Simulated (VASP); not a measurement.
# SnO2 (Cassiterite) (P4_2/mnm) in VASP: equation of state, part 2 of 2

VASP 6.6.1. Earlier steps stand in the parts before.

### 4 Equation of state, PBE, 11.68 Å³/atom (volume scaled by 0.98)

Contents of INCAR:

```
SYSTEM = SnO2
PREC = Accurate ; ENCUT = 520
EDIFF = 1E-7 ; ISMEAR = -1
SIGMA = 0.05 ; LREAL = .FALSE.
LASPH = .TRUE. ; NELM = 60
ALGO = Normal ; ISIF = 2
LWAVE = .FALSE. ; LCHARG = .FALSE.
GGA = PE ; NBANDS = 35
```

Contents of KPOINTS:

```
regular mesh
0
G
  6 6 8
  0 0 0
```

Contents of POSCAR:

```
SnO2
1.0
    4.7062003841      0.0000000000      0.0000000000
    0.0000000000      4.7062003841      0.0000000000
    0.0000000000      0.0000000000      3.1651134496
Sn O
2 4
Direct
    0.5000000000      0.5000000000      0.5000000000
    0.0000000000      0.0000000000      0.0000000000
    0.8071000000      0.1929000000      0.5000000000
    0.6929000000      0.6929000000      0.0000000000
    0.1929000000      0.8071000000      0.5000000000
    0.3071000000      0.3071000000      0.0000000000
```

Potentials or basis: VASP PAW PBE potentials, release 64 (Sn_d, O).

On the command line:

```sh
cat potpaw_PBE.64/Sn_d/POTCAR potpaw_PBE.64/O/POTCAR > POTCAR
mpirun -np 1 vasp_std > vasp.out
```

OUTCAR:

```text
SYSTEM = SnO2
   PREC = Accurate
   ENCUT = 520
   EDIFF = 1E-7
   ISMEAR = -1
   LREAL = .FALSE.
   LASPH = .TRUE.
   NELM = 60
   ISIF = 2
   GGA = PE

 Found     50 irreducible k-points:

 Following reciprocal coordinates:
            Coordinates               Weight
  0.000000  0.000000  0.000000      1.000000
  0.166667  0.000000  0.000000      4.000000
  0.333333  0.000000  0.000000      4.000000
  0.500000  0.000000  0.000000      2.000000
  0.166667  0.166667  0.000000      4.000000
  0.333333  0.166667  0.000000      8.000000
   k-points           NKPTS =     50   k-points in BZ     NKDIM =     50   number of bands    NBANDS=     35
   number of dos      NEDOS =    301   number of ions     NIONS =      6
   total plane-waves  NPLWV =  31104
   dimension x,y,z NGX =    36 NGY =   36 NGZ =   24
   dimension x,y,z NGXF=    72 NGYF=   72 NGZF=   48
   ions per type =               2   4
   NGX,Y,Z   is equivalent  to a cutoff of  12.72, 12.72, 12.61 a.u.
   NGXF,Y,Z  is equivalent  to a cutoff of  25.43, 25.43, 25.21 a.u.
[... 53 lines left out ...]
  ext. energy  EPLUGINS =         0.00000000
  ---------------------------------------------------
  free energy    TOTEN  =       -37.03007270 eV

  energy without entropy =      -37.03007270  energy(sigma->0) =      -37.03007270

 E-fermi :   7.1484     XC(G=0): -11.3652

 val. band max:        6.3824807785   @ k =   0.0000   0.0000   0.0000
 cond. band min:       7.8939201022   @ k =   0.0000   0.0000   0.0000
 fundamental gap:      1.5114393238
 Fermi energy:         7.1484262797

 k-point     1 :       0.0000    0.0000    0.0000
  band No.  band energies     occupation
      1     -14.7613      2.00000
      2     -13.9452      2.00000
      3     -13.6145      2.00000
      4     -13.5940      2.00000
      5     -13.5940      2.00000
      6     -13.5126      2.00000
[... 217 lines left out ...]
     34      18.7302      0.00000
     35      18.9644      0.00000

 [... further k-points ...]
[... 5 lines left out ...]
  --------------------------------------------------------------------------------------
  -------------------------------------------------------------------------------------
  Total        6.6476133      6.6476133      8.7542745     -0.0000000      0.0000000      0.0000000
  in kB      151.9309389    151.9309389    200.0785959     -0.0000000      0.0000000      0.0000000
  external PRESSURE =     167.9801579 kB  Pullay stress =       0.0000000 kB

 VOLUME and BASIS-vectors are now :
 -----------------------------------------------------------------------------
  energy-cutoff  :      520.00
  volume of cell :       70.10
      direct lattice vectors                 reciprocal lattice vectors
     4.706200384  0.000000000  0.000000000     0.212485640  0.000000000  0.000000000
     0.000000000  4.706200384  0.000000000     0.000000000  0.212485640  0.000000000
     0.000000000  0.000000000  3.165113450     0.000000000  0.000000000  0.315944441

 POSITION                                       TOTAL-FORCE (eV/Angst)
 -----------------------------------------------------------------------------------
      2.35310      2.35310      1.58256         0.000000      0.000000      0.000000
      0.00000      0.00000      0.00000         0.000000      0.000000      0.000000
      3.79837      0.90783      1.58256        -0.270436      0.270436     -0.000000
      3.26093      3.26093      0.00000         0.270436      0.270436     -0.000000
      0.90783      3.79837      1.58256         0.270436     -0.270436      0.000000
      1.44527      1.44527      0.00000        -0.270436     -0.270436      0.000000
 -----------------------------------------------------------------------------------
    total drift:                               -0.000000      0.000000      0.000000

  FREE ENERGIE OF THE ION-ELECTRON SYSTEM (eV)
  ---------------------------------------------------
  free  energy   TOTEN  =       -37.0300726998 eV

  energy  without entropy=      -37.0300726959  energy(sigma->0) =      -37.03007270
```

OSZICAR:

```text
N       E                     dE             d eps       ncg     rms          rms(c)
DAV:   1     0.640937038868E+03    0.64094E+03   -0.25647E+04  3918   0.235E+03
DAV:   2     0.574531718924E+02   -0.58348E+03   -0.54986E+03  3756   0.615E+02
DAV:   3    -0.383854373819E+02   -0.95839E+02   -0.94268E+02  3819   0.208E+02
DAV:   4    -0.432183396610E+02   -0.48329E+01   -0.47948E+01  4365   0.505E+01
DAV:   5    -0.433418974423E+02   -0.12356E+00   -0.12338E+00  4372   0.852E+00    0.164E+01
DAV:   6    -0.369326959924E+02    0.64092E+01   -0.17622E+01  5578   0.639E+01    0.640E+00
DAV:   7    -0.370569296915E+02   -0.12423E+00   -0.21004E+00  4072   0.806E+00    0.327E+00
DAV:   8    -0.370360137405E+02    0.20916E-01   -0.15922E-01  4976   0.450E+00    0.765E-01
DAV:   9    -0.370293293808E+02    0.66844E-02   -0.35009E-02  5786   0.315E+00    0.134E-01
DAV:  10    -0.370299388793E+02   -0.60950E-03   -0.38491E-03  4093   0.443E-01    0.656E-02
DAV:  11    -0.370300751830E+02   -0.13630E-03   -0.23180E-04  4735   0.113E-01    0.138E-02
DAV:  12    -0.370300735293E+02    0.16537E-05   -0.13462E-05  4750   0.331E-02    0.652E-03
DAV:  13    -0.370300729673E+02    0.56202E-06   -0.30124E-06  4854   0.369E-02    0.202E-03
DAV:  14    -0.370300727864E+02    0.18093E-06   -0.67025E-07  4528   0.713E-03    0.119E-03
DAV:  15    -0.370300726998E+02    0.86545E-07   -0.30162E-08  2597   0.303E-03
   1 F= -.37030073E+02 E0= -.37030073E+02  d E =-.389607E-08
```

stdout:

```text
POSCAR found type information on POSCAR SnO
 POSCAR found :  2 types and       6 ions
 scaLAPACK will be used
 LDA part: xc-table for (Slater+PW92), standard interpolation
 POSCAR, INCAR and KPOINTS ok, starting setup
 FFT: planning ... GRIDC
 FFT: planning ... GRID_SOFT
 FFT: planning ... GRID
 WAVECAR not read
 entering main loop
```

Hardware: 1 thread of Intel Xeon Platinum 8488C (Sapphire Rapids), shared host.

Results:

```yaml
Free_energy: -37.0301 eV
Pressure: 16.8 GPa
Largest_force: 0.382 eV/Å
Band_gap_on_the_k_mesh: 1.51 eV, direct
```

Caveat: spin-orbit coupling is left out, which moves the levels of the heavy elements.

### 5 Equation of state, PBE, 12.16 Å³/atom (volume scaled by 1.02)

Contents of INCAR:

```
SYSTEM = SnO2
PREC = Accurate
ENCUT = 520
EDIFF = 1E-7
ISMEAR = -1
SIGMA = 0.05
LREAL = .FALSE.
LASPH = .TRUE.
NELM = 60
ALGO = Normal
ISIF = 2
LWAVE = .FALSE.
LCHARG = .FALSE.
GGA = PE
NBANDS = 35
```

KPOINTS is that of step 4.

Edit POSCAR of step 4 so:

```diff
@@ -2,5 +2,5 @@
 1.0
-    4.7062003841      0.0000000000      0.0000000000
-    0.0000000000      4.7062003841      0.0000000000
-    0.0000000000      0.0000000000      3.1651134496
+    4.7693783979      0.0000000000      0.0000000000
+    0.0000000000      4.7693783979      0.0000000000
+    0.0000000000      0.0000000000      3.2076032640
 Sn O
```

On the command line:

```sh
cat potpaw_PBE.64/Sn_d/POTCAR potpaw_PBE.64/O/POTCAR > POTCAR
mpirun -np 1 vasp_std > vasp.out
```

The run converged. Its results:

```yaml
Free_energy: -37.2467 eV
Pressure: 7.3 GPa
Largest_force: 0.213 eV/Å
Band_gap_on_the_k_mesh: 1.04 eV, direct
```

Caveat: spin-orbit coupling is left out, which moves the levels of the heavy elements.

### 6 Equation of state, PBE, 12.40 Å³/atom (volume scaled by 1.04)

Contents of INCAR:

```
SYSTEM = SnO2
PREC     = Accurate       ! precision mode
ENCUT    = 520            ! plane-wave cutoff, eV
EDIFF    = 1E-7           ! SCF threshold, eV
ISMEAR   = -1             ! smearing method
SIGMA    = 0.05           ! smearing width, eV
LREAL    = .False.        ! projectors in reciprocal space
LASPH    = .True.         ! aspherical terms in the spheres
NELM     = 60             ! most SCF steps
ALGO     = Normal         ! electronic algorithm
ISIF     = 2              ! what is computed and relaxed
LWAVE    = .False.        ! write WAVECAR
LCHARG   = .False.        ! write CHGCAR
GGA      = PE             ! functional
NBANDS   = 35             ! bands
```

Contents of KPOINTS:

```
Automatic mesh
0
Gamma
  6 6 8
  0 0 0
```

Edit POSCAR of step 5 so:

```diff
@@ -2,5 +2,5 @@
 1.0
-    4.7693783979      0.0000000000      0.0000000000
-    0.0000000000      4.7693783979      0.0000000000
-    0.0000000000      0.0000000000      3.2076032640
+    4.8003492553      0.0000000000      0.0000000000
+    0.0000000000      4.8003492553      0.0000000000
+    0.0000000000      0.0000000000      3.2284324403
 Sn O
```

Potentials or basis: VASP PAW PBE potentials, release 64 (Sn_d, O).

On the command line:

```sh
cat potpaw_PBE.64/Sn_d/POTCAR potpaw_PBE.64/O/POTCAR > POTCAR
mpirun -np 1 vasp_std > vasp.out
```

Hardware: 1 thread of Intel Xeon Platinum 8488C (Sapphire Rapids), shared host.

The run converged. Its results:

| Item | Value |
| --- | --- |
| Free energy | -37.2959 eV |
| Pressure | 3.3 GPa |
| Largest force | 0.137 eV/Å |
| Band gap on the k mesh | 0.83 eV, direct |

Caveat: spin-orbit coupling is left out, which moves the levels of the heavy elements.

### 7 Equation of state, PBE, 12.64 Å³/atom (volume scaled by 1.06)

Contents of INCAR:

```
SYSTEM = SnO2
PREC = Accurate
ENCUT = 520
EDIFF = 1E-7
ISMEAR = -1
SIGMA = 0.05
LREAL = .FALSE.
LASPH = .TRUE.
NELM = 80
ALGO = Normal
ISIF = 2
LWAVE = .FALSE.
LCHARG = .FALSE.
GGA = PE
NBANDS = 35
```

Contents of KPOINTS:

```
Automatic mesh
0
G
  6 6 8
  0 0 0
```

Edit POSCAR of step 6 so:

```diff
@@ -2,5 +2,5 @@
 1.0
-    4.8003492553      0.0000000000      0.0000000000
-    0.0000000000      4.8003492553      0.0000000000
-    0.0000000000      0.0000000000      3.2284324403
+    4.8309255526      0.0000000000      0.0000000000
+    0.0000000000      4.8309255526      0.0000000000
+    0.0000000000      0.0000000000      3.2489962586
 Sn O
```

On the command line:

```sh
cat potpaw_PBE.64/Sn_d/POTCAR potpaw_PBE.64/O/POTCAR > POTCAR
mpirun -np 1 vasp_std > vasp.out
```

Results (log left out):

```
Free energy            : -37.3113 eV
Pressure               : -0.3 GPa
Largest force          : 0.066 eV/Å
Band gap on the k mesh : 0.62 eV, direct
```

Caveat: spin-orbit coupling is left out, which moves the levels of the heavy elements.

### 8 Equation of state, PBE

Potentials or basis: VASP PAW PBE potentials, release 64 (Sn_d, O).

No new run: the results of the series are fitted here.

Results:

```
Equilibrium volume                        : 12.63 Å³/atom (rough: see the caveat)
Bulk modulus at fixed shape and positions : 181 GPa (rough)
```

Energy against volume, from the lowest point:
| volume (Å³/atom) | energy (meV/atom) |
| --- | --- |
| 11.207 | 114.49 |
| 11.445 | 76.31 |
| 11.684 | 46.87 |
| 11.922 | 25.30 |
| 12.161 | 10.78 |
| 12.399 | 2.57 |
| 12.637 | 0.00 |

Caveat: the minimum lies near or beyond the end of the volumes run; the cell was scaled at fixed shape and fractional positions, which overstates the stiffness of a crystal with free parameters, most of all of layers and chains.
